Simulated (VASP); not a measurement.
A run of VASP 6.6.1:

The input INCAR:

```
PREC = Accurate
ENCUT = 520
EDIFF = 1E-7
ISMEAR = 0
SIGMA = 0.01
LREAL = False
LASPH = True
NELM = 100
ALGO = Fast
ISIF = 2
LWAVE = False
LCHARG = False
NBANDS = 16
```

The input KPOINTS:

```
regular mesh
0
Gamma
  4 4 3
```

Contents of POSCAR:

```
MgTe
1.0
    4.2142942200      0.0000000000      0.0000000000
   -2.1071471100      3.6496858500      0.0000000000
    0.0000000000      0.0000000000      6.8621117800
Mg Te
2 2
Direct
    0.0000000000      0.0000000000      0.5000000000
    0.0000000000      0.0000000000      0.0000000000
    0.3333333300      0.6666666694      0.2500000007
    0.6666666700      0.3333333306      0.7500000007
```

Potentials or basis: VASP PAW LDA potentials, release 64 (Mg, Te).

Launch:

```bash
$ cat potpaw_LDA.64/Mg/POTCAR potpaw_LDA.64/Te/POTCAR > POTCAR
$ mpirun -np 1 vasp_std > vasp.out
```

Hardware: 1 thread of Intel(R) Xeon(R) 6975P-C (Granite Rapids) (shared host).

**Question.** Estimate the wall time of this run.

**Answer.** It took 9.5 s on 1 thread of Intel(R) Xeon(R) 6975P-C (Granite Rapids), on a shared host, peak memory 0.18 GiB. Counts: scf iterations 18, k points 8.
